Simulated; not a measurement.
Theory: DFT PBE, scalar-relativistic, plane waves, PAW. Settings: cutoff 420 eV, Γ-centred meshes no coarser than 0.19 Å⁻¹ for metals and 0.3 Å⁻¹ for insulators (2π included), Gaussian smearing.

All energies are static (0 K, no zero-point motion). The comparison covers the computed candidates alone. For metals, differences of a few meV/atom aren't resolved. Spin–orbit coupling is left out. No run is spin-polarised.

5 distinct structures were compared, and only named types are asked about.

Q: Which is lower for Ta₂P, the beta-cristobalite or the fluorite structure, and by how much?

A: The fluorite structure, by 2858 meV/atom. It takes 17.5 Å³/atom against 49.6.

Time and hardware: 7 of the runs behind this (PBE cell relaxation) took 14 s to 45 min of wall time each (median 62 s), on 1 to 4 threads of Arm Neoverse N1 or Arm Neoverse V1 (where recorded). Some shared hosts; development build.
